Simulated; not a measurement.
## A vibration from a frozen displacement in Al$_{2}$O$_{3}$

Level of theory: DFT r2SCAN, scalar-relativistic, plane waves, PAW. Cutoff 500 eV, Γ-centred 6×6×6 k-points, Gaussian smearing of 0.05 eV. No spin polarisation. Energies are free energies at this smearing, counted from the undisturbed cell; pressure is positive in compression.

The starting cell (relaxed at this level; this form isn't the usual structure):

```
CELL_PARAMETERS angstrom
4.37057 -2.85256 0.02610
4.37057 2.85256 0.02610
-2.13008 0.00000 4.62357
ATOMIC_POSITIONS crystal
Al 0.07432 0.25601 0.57968
Al 0.92568 0.74399 0.42032
Al 0.25601 0.07432 0.07968
Al 0.74399 0.92568 0.92032
O 0.17657 0.39530 0.34926
O 0.04134 0.95866 0.25000
O 0.60470 0.82343 0.15074
O 0.82343 0.60470 0.65074
O 0.95866 0.04134 0.75000
O 0.39530 0.17657 0.84926
```

Atom 5 (O) is moved by x along the Cartesian unit vector (-0.513, 0.649, 0.562); the cell and all other atoms stay fixed. The cell's volume is 115.60 Å³; the moved atoms weigh 15.999 u together and the others 187.921 u.

| x (Å) | ΔE (meV/cell) | total force on the moved atoms along the move (eV/Å) | pressure (GPa) |
| --- | --- | --- | --- |
| -0.2000 | 501.74 | 4.9197 | -0.1629 |
| -0.1500 | 285.12 | 3.7408 | -0.3976 |
| -0.1000 | 128.14 | 2.5330 | -0.4490 |
| 0.0000 | 0.00 | -0.0002 | 0.0151 |
| 0.0500 | 33.34 | -1.3431 | 0.5384 |
| 0.1000 | 135.35 | -2.7484 | 1.2611 |
| 0.1500 | 309.34 | -4.2234 | 2.1863 |
| 0.2000 | 558.94 | -5.7733 | 3.3168 |

**Question.** What frequency belongs to this motion?

**Answer.** The force constant is k = −dF/dx = 26.350 eV/Å², from the parabola through x = -0.1000, 0 and 0.0500. In every cell the moved atoms swing against the rest, so the mass is μ = m₁m₂/(m₁ + m₂) = 14.744 u, and ν̃ = 521.5 cm⁻¹ × √(|k|/μ) = 697 cm⁻¹. The pattern needn't be a normal mode: ν̃² is then a weighted mean of the squared nonzero frequencies at the zone centre of this cell, taken without macroscopic field, so it lies between the lowest and the highest of them.

**Question.** How far does the harmonic law reach?

**Answer.** At x = -0.200 Å, kx²/2 = 527.00 meV against the computed 501.74 meV (-4.8 %): the well is still close to harmonic there.

Cost: 8 runs of about 11 core-minutes in all, on Intel Xeon Platinum 8488C (Sapphire Rapids) (shared hosts).